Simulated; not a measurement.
NbRu under pressure

The calculation used an electronic-structure code, DFT PBEsol, scalar-relativistic, plane waves, PAW. Cutoff 420 eV, 14×14×12 k-points (Γ-centred), Fermi-Dirac smearing of 0.15 eV. No spin polarisation. Phonons by linear response, acoustic sum rule imposed.

Relaxed structure:
```
CELL_PARAMETERS angstrom
3.02931 0.00000 0.00000
0.00000 3.02931 0.00000
0.00000 0.00000 3.37774
ATOMIC_POSITIONS crystal
Nb 0.00000 0.00000 0.00000
Ru 0.50000 0.50000 0.50000
```

In a metal, frequencies and elastic constants depend on the k mesh and the smearing, soft modes and shear constants most.

Q: The cell is relaxed again at 3 and 10 GPa. How do volume, gap and optical modes at Γ (cm⁻¹, counted from the lowest optical one; a degenerate one stands once) change?

A:
```
          0 GPa  3 GPa  10 GPa
    V/V0  1.000  0.988   0.964
gap (eV)   0.00   0.00    0.00
  mode 1    145    152     166
  mode 2    157    163     175
```

Timing: 3 timed runs behind this (PBEsol phonon) took 75 to 90 s of wall time each, on one thread of Arm Neoverse V2. The hosts were shared, so the times are rough. The program was a development build.
